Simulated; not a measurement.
Input and command of a calculation (plane waves; scalar-relativistic PAW potentials unless the input names others):

```yaml
crystal:
  lattice:
    - [4.1826645889, 0.0, 0.0]
    - [-2.0913322945, 3.6222937895, 0.0]
    - [0.0, 0.0, 5.2487356591]
  atoms:
    - { symbol: Ni, position: [0.0, 0.0, 0.5] }
    - { symbol: Ni, position: [0.0, 0.0, 0.0] }
    - { symbol: Bi, position: [0.3333333333, 0.6666666667, 0.25] }
    - { symbol: Bi, position: [0.6666666667, 0.3333333333, 0.75] }
basis:
  ecutwfc: 420
kpoints:
  mp_grid: { grid: [0, 12, 10] }
hamiltonian:
  xc: pbe
scf:
  occupations: { method: gaussian, width: 0.1 }
  max_iter: 75
output:
  forces: true
  eigenvalues: true
  stress: true
```

```bash
dft run input.yaml --threads 1 --pin off --max-ram 2560MiB --backend cpu --events-out ev --progress --plain --runs-dir out
```

Question: Will this input run?

Answer: The program refuses it, because of a mesh with a zero (kpoints.mp_grid.grid: [12, 12, 10] → [0, 12, 10]). With the sound run's settings it is accepted.

Abridged log:
```
Error: invalid value for `kpoints.mp_grid.grid`: each dimension must be in 1..=255
```